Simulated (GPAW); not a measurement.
# NbC (Niobocarbide) (Fm-3m) in GPAW: further runs, part 2 of 2

GPAW 26.7.0.

**5. Elastic constants, PBE+D3, 11.16 Å³/atom**

Contents of run.py:

```python
import json
import numpy as np
import spglib
from ase import Atoms
from ase.calculators.mixing import SumCalculator
from ase.constraints import FixSymmetry
from ase.filters import FrechetCellFilter
from ase.io import read, write
from ase.optimize import BFGS
from ase.stress import full_3x3_to_voigt_6_stress, voigt_6_to_full_3x3_strain, voigt_6_to_full_3x3_stress
from ase.units import GPa
from dftd3.ase import DFTD3
from gpaw import GPAW, PW

atoms = read('NbC.cif')
cell, positions, numbers = spglib.find_primitive(
    (atoms.cell[:], atoms.get_scaled_positions(), atoms.numbers), symprec=1e-4)
atoms = Atoms(numbers, cell=cell, scaled_positions=positions, pbc=True)

calc = GPAW(mode=PW(800),
            xc='PBE',
            kpts={'size': (10, 10, 10), 'gamma': True},
            occupations={'name': 'fermi-dirac', 'width': 0.05},
            setups={'Nb': '5'},
            nbands=-11,
            convergence={'density': 1e-06, 'eigenstates': 1e-09},
            maxiter=150,
            txt='gpaw.txt')
atoms.calc = SumCalculator([calc, DFTD3(method='pbe', damping='d3zero')])
atoms.set_constraint(FixSymmetry(atoms))
BFGS(FrechetCellFilter(atoms), trajectory='relax.traj', logfile='-').run(fmax=0.005, steps=40)
atoms.set_constraint()
energy = atoms.get_potential_energy()
forces = atoms.get_forces()
stress = atoms.get_stress()
calc.write('gs.gpw')
write('result.traj', atoms)
print('Cell:', atoms.cell.cellpar().round(4))
print(atoms.get_scaled_positions().round(5))

gpts = tuple(int(n) for n in calc.get_number_of_grid_points())
cell = atoms.cell[:].T
dataset = spglib.get_symmetry((atoms.cell[:], atoms.get_scaled_positions(), atoms.numbers), symprec=1e-4)
rotations = [cell @ w @ np.linalg.inv(cell) for w in dataset['rotations']]
strains, clamped, relaxed = [], [], []
for v in [0, 3]:
    for e in (-0.01, 0.01):
        voigt = np.zeros(6)
        voigt[v] = e
        F = voigt_6_to_full_3x3_strain(voigt)
        a = atoms.copy()
        a.set_cell(atoms.cell[:] @ F, scale_atoms=True)
        c = GPAW(mode=PW(800),
                 xc='PBE',
                 kpts={'size': (10, 10, 10), 'gamma': True},
                 occupations={'name': 'fermi-dirac', 'width': 0.05},
                 setups={'Nb': '5'},
                 nbands=-11,
                 convergence={'density': 1e-06, 'eigenstates': 1e-09},
                 maxiter=150,
                 gpts=gpts,
                 txt=f'strain-{v}{e:+.3f}.txt')
        a.calc = SumCalculator([c, DFTD3(method='pbe', damping='d3zero')])
        s0 = s1 = a.get_stress() - stress
        BFGS(a, logfile=None).run(fmax=0.003, steps=25)
        s1 = a.get_stress() - stress
        print(v, e, 'clamped', (s0 / GPa).round(3), 'relaxed', (s1 / GPa).round(3), flush=True)
        for R in rotations:  # images under the point group
            eps = R @ (F - np.eye(3)) @ R.T
            strains.append(full_3x3_to_voigt_6_stress(eps) * [1, 1, 1, 2, 2, 2])
            for s, rows in ((s0, clamped), (s1, relaxed)):
                rows.append(full_3x3_to_voigt_6_stress(R @ voigt_6_to_full_3x3_stress(s) @ R.T))

C0, C = (np.linalg.lstsq(np.array(strains), np.array(s), rcond=None)[0].T / GPa for s in (clamped, relaxed))
print('Clamped-ion Cij (GPa):')
print(C0.round(1))
print('Relaxed-ion Cij (GPa):')
print(C.round(1))
json.dump({'clamped': C0.tolist(), 'relaxed': C.tolist()}, open('elastic.json', 'w'))
```

Contents of NbC.cif:

```cif
data_NbC
_cell_length_a 4.46910000
_cell_length_b 4.46910000
_cell_length_c 4.46910000
_cell_angle_alpha 90.00000000
_cell_angle_beta 90.00000000
_cell_angle_gamma 90.00000000
_space_group_name_H-M_alt 'Fm-3m'
_space_group_name_Hall '-F 4 2 3'
_space_group_IT_number 225
loop_
_space_group_symop_operation_xyz
'x,y,z'
'-x,-y,-z'
'-y,x,z'
'y,-x,-z'
'-x,-y,z'
'x,y,-z'
'y,-x,z'
'-y,x,-z'
'x,-y,-z'
'-x,y,z'
'-y,-x,-z'
'y,x,z'
'-x,y,-z'
'x,-y,z'
'y,x,-z'
'-y,-x,z'
'z,x,y'
'-z,-x,-y'
'z,-y,x'
'-z,y,-x'
'z,-x,-y'
'-z,x,y'
'z,y,-x'
'-z,-y,x'
'-z,x,-y'
'z,-x,y'
'-z,-y,-x'
'z,y,x'
'-z,-x,y'
'z,x,-y'
'-z,y,x'
'z,-y,-x'
'y,z,x'
'-y,-z,-x'
'x,z,-y'
'-x,-z,y'
'-y,z,-x'
'y,-z,x'
'-x,z,y'
'x,-z,-y'
'-y,-z,x'
'y,z,-x'
'-x,-z,-y'
'x,z,y'
'y,-z,-x'
'-y,z,x'
'x,-z,y'
'-x,z,-y'
'x,y+1/2,z+1/2'
'-x,-y+1/2,-z+1/2'
'-y,x+1/2,z+1/2'
'y,-x+1/2,-z+1/2'
[... 63 lines left out ...]
'-z+1/2,y,-x+1/2'
'z+1/2,-x,-y+1/2'
'-z+1/2,x,y+1/2'
'z+1/2,y,-x+1/2'
'-z+1/2,-y,x+1/2'
'-z+1/2,x,-y+1/2'
'z+1/2,-x,y+1/2'
'-z+1/2,-y,-x+1/2'
'z+1/2,y,x+1/2'
'-z+1/2,-x,y+1/2'
'z+1/2,x,-y+1/2'
'-z+1/2,y,x+1/2'
'z+1/2,-y,-x+1/2'
'y+1/2,z,x+1/2'
'-y+1/2,-z,-x+1/2'
'x+1/2,z,-y+1/2'
'-x+1/2,-z,y+1/2'
'-y+1/2,z,-x+1/2'
'y+1/2,-z,x+1/2'
'-x+1/2,z,y+1/2'
'x+1/2,-z,-y+1/2'
'-y+1/2,-z,x+1/2'
'y+1/2,z,-x+1/2'
'-x+1/2,-z,-y+1/2'
'x+1/2,z,y+1/2'
'y+1/2,-z,-x+1/2'
'-y+1/2,z,x+1/2'
'x+1/2,-z,y+1/2'
'-x+1/2,z,-y+1/2'
'x+1/2,y+1/2,z'
'-x+1/2,-y+1/2,-z'
'-y+1/2,x+1/2,z'
'y+1/2,-x+1/2,-z'
'-x+1/2,-y+1/2,z'
'x+1/2,y+1/2,-z'
'y+1/2,-x+1/2,z'
'-y+1/2,x+1/2,-z'
'x+1/2,-y+1/2,-z'
'-x+1/2,y+1/2,z'
'-y+1/2,-x+1/2,-z'
'y+1/2,x+1/2,z'
'-x+1/2,y+1/2,-z'
'x+1/2,-y+1/2,z'
'y+1/2,x+1/2,-z'
'-y+1/2,-x+1/2,z'
'z+1/2,x+1/2,y'
'-z+1/2,-x+1/2,-y'
'z+1/2,-y+1/2,x'
'-z+1/2,y+1/2,-x'
'z+1/2,-x+1/2,-y'
'-z+1/2,x+1/2,y'
'z+1/2,y+1/2,-x'
'-z+1/2,-y+1/2,x'
'-z+1/2,x+1/2,-y'
'z+1/2,-x+1/2,y'
'-z+1/2,-y+1/2,-x'
'z+1/2,y+1/2,x'
'-z+1/2,-x+1/2,y'
'z+1/2,x+1/2,-y'
'-z+1/2,y+1/2,x'
'z+1/2,-y+1/2,-x'
'y+1/2,z+1/2,x'
'-y+1/2,-z+1/2,-x'
'x+1/2,z+1/2,-y'
'-x+1/2,-z+1/2,y'
'-y+1/2,z+1/2,-x'
'y+1/2,-z+1/2,x'
'-x+1/2,z+1/2,y'
'x+1/2,-z+1/2,-y'
'-y+1/2,-z+1/2,x'
'y+1/2,z+1/2,-x'
'-x+1/2,-z+1/2,-y'
'x+1/2,z+1/2,y'
'y+1/2,-z+1/2,-x'
'-y+1/2,z+1/2,x'
'x+1/2,-z+1/2,y'
'-x+1/2,z+1/2,-y'
loop_
_atom_site_label
_atom_site_type_symbol
_atom_site_symmetry_multiplicity
_atom_site_Wyckoff_symbol
_atom_site_fract_x
_atom_site_fract_y
_atom_site_fract_z
_atom_site_occupancy
Nb1 Nb 4 a 0.0000000000 0.0000000000 0.0000000000 1
C1 C 4 b 0.5000000000 0.0000000000 0.0000000000 1
```

Potentials or basis: GPAW PAW data sets (gpaw-data 1.2.1), other valence, pw.

On the command line:

```console
OMP_NUM_THREADS=1 python run.py
```

The run converged. Its results:

```yaml
Free_energy: -20.7539 eV
Relaxed_volume: 11.36 Å³/atom
Relaxed_cell: a = 3.179 Å, b = 3.179 Å, c = 3.179 Å, α = 60.00°, β = 60.00°, γ = 60.00°
Space_group_after_relaxing_to_0.05_Å: Fm-3m (No. 225)
Pressure_after_relaxing: 0.1 GPa
Band_gap_on_the_k_mesh: none (metal or under the smearing width)
Elastic_constants_C11_C12_C44: 741, 111, 184 GPa
Voigt_bulk_modulus: 321 GPa
Bulk_modulus_Hill: 321 GPa
Shear_modulus_Hill: 229 GPa
Young's_modulus: 555 GPa
Poisson's_ratio_from_the_elastic_constants: 0.21
Dispersion_energy_per_atom: -0.314 eV
```

Caveat: the density grid can change from cell to cell, which puts small steps into energies and stress; elastic constants of metals need much finer meshes, so these are rough; pairwise dispersion overbinds metals, which lowers pressure and volume.

**6. Overview**

```csv
level,potentials or basis,spin,k mesh,eigensolver,band points,spin axis theta (degrees),spin axis phi (degrees),pressure (GPa)
BLYP,"PAW data sets generated in the run's folder for this functional, pw",off,10 × 10 × 10,davidson,60,-,-,10.9
r2SCAN,"GPAW PAW data sets (gpaw-data 1.2.1), pw",off,10 × 10 × 10,-,100,-,-,1.7
r2SCAN,"GPAW PAW data sets (gpaw-data 1.2.1), pw","SOC, no magnetisation",7 × 7 × 7,-,80,90,0,1.8
```

Alike in all rows: task band structure; cell as given; cutoff (eV) 800; smearing fermi-dirac 0.05 eV.

Caveats: the PAW data sets were made with another functional, which shifts forces and pressure a little (some runs); spin-orbit coupling was added after a scalar SCF, so levels and gaps hold it while energy, forces, pressure and moments don't (some runs); this program's spin-orbit splittings come out too wide for heavy elements (some runs).

Absolute energies hang on the potentials; compare differences alone.
